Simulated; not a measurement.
Input and command of a calculation (plane waves; scalar-relativistic PAW potentials unless the input names others):

```yaml
crystal:
  lattice:
    - [0.0, 2.7755733027, 2.7755733027]
    - [2.7755733027, 0.0, 2.7755733027]
    - [2.7755733027, 2.7755733027, 0.0]
  atoms:
    - { symbol: "Y", position: [0.0, 0.0, 0.0] }
    - { symbol: "N", position: [0.75, 0.75, 0.75] }
basis:
  ecutwfc: 420
kpoints:
  mp_grid: { grid: [10, 10, 10] }
hamiltonian:
  xc: pbesol
scf:
  occupations: { method: fermi_dirac, width: 0.3 }
  n_extra_bands: 0
  max_iter: 50
output:
  forces: true
  eigenvalues: true
  stress: true
```

```bash
dft run input.yaml --threads 1 --pin off --max-ram 2560MiB --backend cpu --events-out ev --progress --plain --runs-dir out
```

Problem. What is wrong with this input?

Solution. The program refuses it, because of too few bands (scf.n_extra_bands: not typed → 0). Also changed, but not at fault: scf.occupations: {"method": "gaussian", "width": 0.02} → {"method": "fermi_dirac", "width": 0.3}. With the sound run's settings it is accepted.

Abridged log:
```
Error: inconsistent input (scf.n_extra_bands, scf.occupations.method): n_bands = 8 leaves no empty band above the 8 bands per channel that the deck's 16 electrons occupy, and the occupations search for the Fermi level (a smearing at a finite width, or tetrahedra): a level found among occupied bands alone can fill a metal as an insulator; raise scf.n_extra_bands until at least 9 bands are solved (omitted, it auto-derives to 14) (see scf.n_extra_bands in the input reference)
```